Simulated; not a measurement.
Crystal: InGaAs2.

```
CELL_PARAMETERS angstrom
4.22500 0.00000 0.00000
0.00000 4.22500 0.00000
0.00000 0.00000 5.96215
ATOMIC_POSITIONS crystal
In 0.00000 0.00000 0.50000
As 0.00000 0.50000 0.23153
As 0.50000 0.00000 0.76848
Ga 0.50000 0.50000 0.00000
```

The cell comes from a database or a generator and needn't be the stable form of this composition.

| Property | Result |
| --- | --- |
| Program | unnamed code |
| Task | single point |
| Functional | PBE |
| Potentials or basis | built-in PAW |
| Cutoff | 420 eV (not typed: the program's choice for these potentials) |
| k mesh | 6 × 6 × 5 |
| Occupations | fermi-dirac, width 0.05 eV |
| Spin | no spin polarisation |

On this cell: pressure 0.0 GPa; largest force 0.059 eV/Å; band gap on the k mesh none (metal or under the smearing width).

The same run follows on a disturbed copy (atoms moved at random, drawn with an rms of 0.05 Å):

```xyz
4
Lattice="4.2250 0.0000 0.0000 0.0000 4.2250 0.0000 0.0000 0.0000 5.9621" Properties=species:S:1:pos:R:3 pbc="T T T"
In    0.0053    0.0363    2.9742
As    0.0470    2.1486    1.3550
As    2.1324   -0.0081    4.5548
Ga    2.1246    2.0499   -0.0452
```

Q: What changes?

A: The energy (extrapolated to zero smearing) moves by +5.2 meV/atom; pressure 0.0 GPa; largest force 0.493 eV/Å; band gap on the k mesh none (metal or under the smearing width).

Forces in eV/Å, atoms in the order of the input:
```
In   0.122  0.041 -0.224
As  -0.245 -0.103 -0.066
As  -0.091 -0.308  0.046
Ga   0.214  0.370  0.244
```

Stress tensor (GPa, compression positive):
```
-0.02 -0.02 -0.42
-0.02 -0.08  0.40
-0.42  0.40  0.22
```

Time and hardware: of two timed runs behind this (PBE single point; inputs of 4 atoms), the shorter needed 2.3 s of wall time and the longer 6.5 s, on 2 threads of Intel Xeon Platinum 8581C (Emerald Rapids). Launch command: `dft run input.yaml --threads 2 --pin off --max-ram 5120MiB --backend cpu --events-out ev --progress --plain --runs-dir out`. The hosts were shared with other jobs. The program was a development build.
